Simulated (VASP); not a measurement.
# HgS (P3_221) in VASP: single point with HSE06

Aim: the single point of HgS with HSE06.

All numbers are computed with VASP 6.6.1; they aren't measurements. Logs are shortened: lines on timing, memory, paths and dates and some standing lists are left out, and cuts for length are marked.

**1. The cell of the first run**

Symmetry: P3_221, No. 154, trigonal system. The conventional cell has a = 4.466 Å, b = 4.466 Å, c = 9.760 Å, α = 90.00°, β = 90.00°, γ = 120.00°. Hg (site symmetry 2) has 2 S at 2.37 Å within 3.1 Å. S (site symmetry 2) has 2 Hg at 2.37 Å within 3.1 Å.

**2. Single point, HSE06**

POSCAR reads:

```
HgS
1.0
    4.4661713228      0.0000000316      0.0000000000
   -2.2330856900      3.8678178067      0.0000000000
    0.0000000000      0.0000000000      9.7604129100
Hg S
3 3
Direct
    0.2305070000      0.0000000000      0.6666666667
    0.7694930000      0.7694930000      0.0000000000
    0.0000000000      0.2305070000      0.3333333333
    0.5533730000      0.0000000000      0.1666666667
    0.4466270000      0.4466270000      0.5000000000
    0.0000000000      0.5533730000      0.8333333333
```

INCAR.step1 reads:

```
SYSTEM = HgS
  PREC = Accurate
  ENCUT = 400
  EDIFF = 1E-5
  ISMEAR = 0
  SIGMA = 0.01
  LREAL = .FALSE.
  LASPH = .TRUE.
  NELM = 120
  ALGO = Normal
  ISIF = 2
  LWAVE = .TRUE.
  LCHARG = .FALSE.
  NBANDS = 36
  GGA = PE
  GGA_COMPAT = .FALSE.
  LUSENCCL = .FALSE.
```

INCAR.step2 reads:

```
SYSTEM = HgS
  PREC = Accurate
  ENCUT = 400
  EDIFF = 1E-6
  ISMEAR = 0
  SIGMA = 0.01
  LREAL = .FALSE.
  LASPH = .TRUE.
  NELM = 120
  ALGO = Normal
  ISIF = 2
  LWAVE = .FALSE.
  LCHARG = .FALSE.
  GGA = PE
  LHFCALC = .TRUE.
  HFSCREEN = 0.2079
  PRECFOCK = Normal
  NBANDS = 36
  ISTART = 1
  GGA_COMPAT = .FALSE.
  LUSENCCL = .FALSE.
```

KPOINTS reads:

```
Automatic mesh
0
G
  2 2 1
  0 0 0
```

Potentials or basis: VASP PAW PBE potentials, release 64 (Hg, S).

Started as:

```bash
> cat potpaw_PBE.64/Hg/POTCAR potpaw_PBE.64/S/POTCAR > POTCAR
> cp INCAR.step1 INCAR
> mpirun -np 1 vasp_std > vasp.out
> cp INCAR.step2 INCAR
> mpirun -np 1 vasp_std > vasp.out
```

OUTCAR:

```text
SYSTEM = HgS
   PREC = Accurate
   ENCUT = 400
   EDIFF = 1E-6
   ISMEAR = 0
   LREAL = .FALSE.
   LASPH = .TRUE.
   NELM = 120
   ISIF = 2
   GGA = PE
   LHFCALC = .TRUE.
   HFSCREEN = 0.2079
   PRECFOCK = Normal
   ISTART = 1

 ion  position               nearest neighbor table
   1  0.231  0.000  0.667-   6 2.37   5 2.37   2 3.71   3 3.71
   2  0.769  0.769  0.000-   6 2.37   4 2.37   1 3.71   3 3.71
   3  0.000  0.231  0.333-   4 2.37   5 2.37   2 3.71   1 3.71
   4  0.553  0.000  0.167-   3 2.37   2 2.37
   5  0.447  0.447  0.500-   3 2.37   1 2.37
   6  0.000  0.553  0.833-   1 2.37   2 2.37

  LATTYP: Found a hexagonal cell.
 ALAT       =     4.4661713228
 C/A-ratio  =     2.1854094267

  Lattice vectors:

 A1 = (   4.4661713228,   0.0000000316,   0.0000000000)
 A2 = (  -2.2330856900,   3.8678178067,   0.0000000000)
 A3 = (   0.0000000000,   0.0000000000,   9.7604129100)

Analysis of symmetry for initial positions (statically):
=====================================================================
 Subroutine PRICEL returns:
 Original cell was already a primitive cell.

 Routine SETGRP: Setting up the symmetry group for a
 hexagonal supercell.

 Subroutine GETGRP returns: Found  6 space group operations
 (whereof  2 operations were pure point group operations)
 out of a pool of 24 trial point group operations.

The static configuration has the point symmetry C_2 .
 The point group associated with its full space group is D_3 .

Analysis of symmetry for dynamics (positions and initial velocities):
=====================================================================
 Subroutine PRICEL returns:
 Original cell was already a primitive cell.

 Routine SETGRP: Setting up the symmetry group for a
 hexagonal supercell.

 Subroutine GETGRP returns: Found  6 space group operations
 (whereof  2 operations were pure point group operations)
 out of a pool of 24 trial point group operations.

The dynamic configuration has the point symmetry C_2 .
 The point group associated with its full space group is D_3 .

 Subroutine INISYM returns: Found  6 space group operations
 (whereof  2 operations are pure point group operations),
 and found     1 'primitive' translations

----------------------------------------------------------------------------------------

                                     Primitive cell

  volume of cell :     168.6047

  direct lattice vectors                    reciprocal lattice vectors
     4.466171323  0.000000032  0.000000000     0.223905427  0.129271861 -0.000000000
    -2.233085690  3.867817807  0.000000000    -0.000000002  0.258543718  0.000000000
     0.000000000  0.000000000  9.760412910     0.000000000 -0.000000000  0.102454682

  length of vectors
     4.466171323  4.466171323  9.760412910     0.258543718  0.258543718  0.102454682

  position of ions in fractional coordinates (direct lattice)
     0.230507000  0.000000000  0.666666667
     0.769493000  0.769493000  0.000000000
     0.000000000  0.230507000  0.333333333
     0.553373000  0.000000000  0.166666667
     0.446627000  0.446627000  0.500000000
     0.000000000  0.553373000  0.833333333

  ion indices of the primitive-cell ions
   primitive index   ion index
                 1           1
                 2           2
                 3           3
                 4           4
                 5           5
                 6           6

----------------------------------------------------------------------------------------

 KPOINTS: Automatic mesh

Automatic generation of k-mesh.
 Grid dimensions read from file:
 generate k-points for:    2    2    1

 Generating k-lattice:

  Cartesian coordinates                     Fractional coordinates (reciprocal lattice)
     0.111952713  0.064635930 -0.000000000     0.500000000  0.000000000  0.000000000
    -0.000000001  0.129271859  0.000000000     0.000000000  0.500000000  0.000000000
     0.000000000 -0.000000000  0.102454682     0.000000000  0.000000000  1.000000000

  Length of vectors
     0.129271859  0.129271859  0.102454682

  Shift w.r.t. Gamma in fractional coordinates (k-lattice)
     0.000000000  0.000000000  0.000000000

 Subroutine IBZKPT returns following result:
 ===========================================

 Found      2 irreducible k-points:

 Following reciprocal coordinates:
            Coordinates               Weight
  0.000000  0.000000  0.000000      1.000000
  0.500000  0.000000  0.000000      3.000000
   k-points           NKPTS =      2   k-points in BZ     NKDIM =      4   number of bands    NBANDS=     36
   number of dos      NEDOS =    301   number of ions     NIONS =      6
   total plane-waves  NPLWV =  57600
   dimension x,y,z NGX =    30 NGY =   30 NGZ =   64
   dimension x,y,z NGXF=    60 NGYF=   60 NGZF=  128
   ions per type =               3   3
   NGX,Y,Z   is equivalent  to a cutoff of  11.17, 11.17, 10.90 a.u.
   NGXF,Y,Z  is equivalent  to a cutoff of  22.33, 22.33, 21.80 a.u.
 SYSTEM =  HgS
   PREC   = accura    normal or accurate (medium, high low for compatibility)
   ISTART =      1    job   : 0-new  1-cont  2-samecut
   ICHARG =      0    charge: 1-file 2-atom 10-const
   ISPIN  =      1    spin polarized calculation?
   LNONCOLLINEAR =      F non collinear calculations
   LSORBIT =      F    spin-orbit coupling
   LASPH  =      T    aspherical Exc in radial PAW
   ENCUT  =  400.0 eV  29.40 Ry    5.42 a.u.   7.28  7.28 15.92*2*pi/ulx,y,z
   NELM   =    120;   NELMIN=  2; NELMDL=  0     # of ELM steps
   EDIFF  = 0.1E-05   stopping-criterion for ELM
   LREAL  =      F    real-space projection
   EDIFFG = 0.1E-04   stopping-criterion for IOM
   NSW    =      0    number of steps for IOM
   IBRION =     -1    ionic relax: 0-MD 1-quasi-New 2-CG
   NFREE  =      0    steps in history (QN), initial steepest desc. (CG)
   ISIF   =      2    stress and relaxation
   ISYM   =      3    0-nonsym 1-usesym 2-fastsym
   POTIM  = 0.5000    time-step for ionic-motion
   TEBEG  =    0.0;   TEEND  =   0.0 temperature during run
   PSTRESS=    0.0 pullay stress
   NELECT =      54.0000    total number of electrons
   NUPDOWN=      -1.0000    fix difference up-down
   EMIN   =  10.00;   EMAX   =-10.00  energy-range for DOS
   EFERMI =   0.00;   METHOD = LEGACY
   ISMEAR =     0;   SIGMA  =   0.01  broadening in eV -4-tet -1-fermi 0-gaus
   EFERMI_NEDOS =   21; number of points for ismear=-14 and -15
   IALGO  =     38    algorithm
   IMIX   =      1    mixing-type and parameters
     AMIX     =   0.40;   BMIX     =  1.00
     AMIX_MAG =   1.60;   BMIX_MAG =  1.00
  volume/ion in A,a.u.               =      28.10       189.63
  Fermi-wavevector in a.u.,A,eV,Ry     =   1.120081  2.116647 17.069627  1.254582
  Thomas-Fermi vector in A             =   2.256725
   LORBIT       =      0    0 simple, 1 ext, 2 COOP (PROOUT), +10 PAW based schemes
   GGA     = PE    functional components
   LHFCALC =     T    Hartree Fock is set to
   PRECFOCK=normal    Normal, Fast or Accurate (Low or Medium for compatibility)
   ENCUT4O =  -1.0   cutoff for four orbital integrals eV
   NKREDX  =     1    reduce k-point grid by
   NKREDY  =     1    reduce k-point grid by
   NKREDZ  =     1    reduce k-point grid by
   AEXX    =    0.2500 exact exchange contribution
   HFSCREEN=    0.2079 screening length (either q_TF or 0.3 A-1)
   HFSCREENC=   0.2079 screening length for correlation (either q_TF or 0.3 A-1)
   ENCUTFOCK=  -1.0 apply spherical cutoff to Coloumb kernel
   IVDW    =     0    specifies the selected vdW correction
   LEPSILON=     F    determine dielectric tensor
   LRPA    =     F    only Hartree local field effects (RPA)
 non-spin polarized calculation
 Gauss-broadening in eV      SIGMA  =   0.01
  energy-cutoff  :      400.00
  volume of cell :      168.60
 maximum number of plane-waves:      3109
 NGX is ok and might be reduce to    30
  NGX = 24; NGY = 24; NGZ = 48

 number of electron      53.9999994 magnetization

 Free energy of the ion-electron system (eV)
  ---------------------------------------------------
  ext. energy  EPLUGINS =         0.00000000
  ---------------------------------------------------
  free energy    TOTEN  =       -17.26077742 eV

  energy without entropy =      -17.26077742  energy(sigma->0) =      -17.26077742

 E-fermi :   0.1030     XC(G=0):  -7.3229

 val. band max:        0.0128111197   @ k =   0.0000   0.0000   0.0000
 cond. band min:       2.9152204754   @ k =   0.0000   0.0000   0.0000
 fundamental gap:      2.9024093557
 Fermi energy:         0.1030377691

 k-point     1 :       0.0000    0.0000    0.0000
  band No.  band energies     occupation
      1     -13.6459      2.00000
      2     -12.6966      2.00000
      3     -12.6966      2.00000
      4      -7.5128      2.00000
      5      -7.5128      2.00000
      6      -7.1119      2.00000
      7      -7.1099      2.00000
      8      -7.1099      2.00000
      9      -6.9175      2.00000
     10      -6.6868      2.00000
     11      -6.6630      2.00000
     12      -6.6630      2.00000
     13      -6.5059      2.00000
     14      -6.5059      2.00000
     15      -6.4839      2.00000
     16      -6.4839      2.00000
     17      -6.3957      2.00000
     18      -6.3877      2.00000
     19      -3.6507      2.00000
     20      -3.6507      2.00000
     21      -1.5006      2.00000
     22      -1.3593      2.00000
     23      -1.1032      2.00000
     24      -1.1032      2.00000
     25      -0.0521      2.00000
     26       0.0128      2.00000
     27       0.0128      2.00000
     28       2.9152      0.00000
     29       4.6691      0.00000
     30       4.6691      0.00000
     31       6.0273      0.00000
     32       6.0273      0.00000
     33       6.7149      0.00000
     34       7.7477      0.00000
     35       7.7477      0.00000
     36       8.5926      0.00000

 k-point     2 :       0.5000    0.0000    0.0000
  band No.  band energies     occupation
      1     -13.2981      2.00000
      2     -12.7184      2.00000
      3     -12.5875      2.00000
      4      -7.5274      2.00000
      5      -7.4733      2.00000
      6      -7.1282      2.00000
      7      -7.0151      2.00000
      8      -6.9965      2.00000
      9      -6.9220      2.00000
     10      -6.6329      2.00000
     11      -6.5973      2.00000
     12      -6.5355      2.00000
     13      -6.4830      2.00000
     14      -6.4234      2.00000
     15      -6.4117      2.00000
     16      -6.3859      2.00000
     17      -6.3793      2.00000
     18      -5.8856      2.00000
     19      -3.9266      2.00000
     20      -3.6693      2.00000
     21      -2.8484      2.00000
     22      -2.4313      2.00000
     23      -2.0321      2.00000
     24      -1.4439      2.00000
     25      -0.6327      2.00000
     26      -0.4619      2.00000
     27      -0.3182      2.00000
     28       3.4960      0.00000
     29       4.4764      0.00000
     30       4.6416      0.00000
     31       4.6796      0.00000
     32       6.5661      0.00000
     33       7.5157      0.00000
     34       7.7799      0.00000
     35       8.1904      0.00000
     36       8.1916      0.00000

------------------------ aborting loop because EDIFF is reached ----------------------------------------

  FORCE on cell =-STRESS in cart. coord.  units (eV):
  Direction    XX          YY          ZZ          XY          YZ          ZX
  --------------------------------------------------------------------------------------
  -------------------------------------------------------------------------------------
  Total        0.7040328      0.7040328     -1.4597788     -0.0000000      0.0000000      0.0000000
  in kB        6.6901197      6.6901197    -13.8716477     -0.0000000      0.0000000      0.0000000
  external PRESSURE =      -0.1638027 kB  Pullay stress =       0.0000000 kB

 VOLUME and BASIS-vectors are now :
 -----------------------------------------------------------------------------
  energy-cutoff  :      400.00
  volume of cell :      168.60
      direct lattice vectors                 reciprocal lattice vectors
     4.466171323  0.000000032  0.000000000     0.223905427  0.129271861 -0.000000000
    -2.233085690  3.867817807  0.000000000    -0.000000002  0.258543718  0.000000000
     0.000000000  0.000000000  9.760412910     0.000000000 -0.000000000  0.102454682

 POSITION                                       TOTAL-FORCE (eV/Angst)
 -----------------------------------------------------------------------------------
      1.02948      0.00000      6.50694        -0.003453     -0.000000     -0.000000
      1.71834      2.97626      0.00000         0.001727      0.002991     -0.000000
     -0.51474      0.89156      3.25347         0.001727     -0.002991      0.000000
      2.47146      0.00000      1.62674         0.205859      0.000000      0.000000
      0.99736      1.72747      4.88021        -0.102929     -0.178279     -0.000000
     -1.23573      2.14035      8.13368        -0.102929      0.178279     -0.000000
 -----------------------------------------------------------------------------------
    total drift:                                0.000003     -0.000009     -0.000000

  FREE ENERGIE OF THE ION-ELECTRON SYSTEM (eV)
  ---------------------------------------------------
  free  energy   TOTEN  =       -17.2607774212 eV

  energy  without entropy=      -17.2607774212  energy(sigma->0) =      -17.26077742
```

It took 83 s on 1 × NVIDIA H100 80GB with 1 thread of AMD EPYC 7R13 (Zen 3), shared host; peak memory 1.3 GiB.

What came out:

* Free energy: -17.2608 eV
* Pressure: 0.0 GPa
* Largest force: 0.206 eV/Å
* Band gap on the k mesh: 2.90 eV

Forces on the atoms (eV/Å):
```
Hg  -0.003  0.000  0.000
Hg   0.002  0.003  0.000
Hg   0.002 -0.003  0.000
S    0.206  0.000  0.000
S   -0.103 -0.178  0.000
S   -0.103  0.178  0.000
```

Stress tensor (GPa, compression positive):
```
 0.67  0.00  0.00
 0.00  0.67  0.00
 0.00  0.00 -1.39
```

Levels at points of the mesh, in eV from the valence-band top:
```tsv
k point	band 25	band 26	band 27	band 28	band 29	band 30
(0.00, 0.00, 0.00)	-0.06	0.00	0.00	2.90	4.66	4.66
(0.50, 0.00, 0.00)	-0.65	-0.47	-0.33	3.48	4.46	4.63
```

Caveat: the k points lie up to 0.81 Å⁻¹ apart; the PAW data sets were made with another functional, which shifts forces and pressure a little; spin-orbit coupling is left out, which moves the levels of the heavy elements.
